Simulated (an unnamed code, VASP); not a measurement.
# One calculation of CaF2, two programs

```xyz
3
Lattice="3.7121 0.0000 0.0000 0.0000 3.7496 0.0000 0.0000 0.0000 3.0229" Properties=species:S:1:pos:R:3 pbc="T T T"
Ca    0.0000    0.0000    1.5114
F     1.8560    0.0000    0.0000
F     0.0000    1.8748    0.0000
```

Change from the starting cell: strain = -0.01.

Alike in both runs: task single point; functional PBE; k mesh 7 × 7 × 9; occupations fermi-dirac, width 0.05 eV; no spin polarisation.

```csv
,VASP,unnamed code
version,VASP 6.6.1,unnamed code
potentials or method,"VASP PAW PBE potentials, release 64 (Ca_sv, F)",unnamed-code PAW
plane-wave cutoff (eV),520,420
valence electrons in the cell,24,24
```

```csv
,VASP,unnamed code,unnamed code less VASP
gap on the k mesh at the Fermi level (eV),5.19,5.21,+0.015
least direct gap on the mesh (eV),5.72,5.73,+0.014
pressure (GPa),0.7,0.6,-0.16
largest component of the traceless stress (GPa),0.85,0.91,+0.057
```

Caveats: an odd mesh through Γ misses points on the zone boundary, where band edges often lie (VASP); odd divisions of the mesh miss points on the zone boundary, where band edges often lie, so the gap on the mesh can be too wide (unnamed code); the pressure holds a Pulay correction of +0.6 GPa for the finite cutoff (unnamed code).

How long it took:

|  | VASP | unnamed code |
| --- | --- | --- |
| wall time | not given | 2.3 s |
| run on | 1 core | 2 threads |
| processor | AMD EPYC 7R43 (Zen 3) | Arm Neoverse V1 |
| launch command | `mpirun -np 1 vasp_std > vasp.out` | `dft run input.yaml --threads 2 --pin off --max-ram 5632MiB --backend cpu --events-out ev --progress --plain --runs-dir out` |

Each run was timed once on a host shared with other jobs, which can slow it. A run may also have computed things that aren't shown. The unnamed code was a development build.
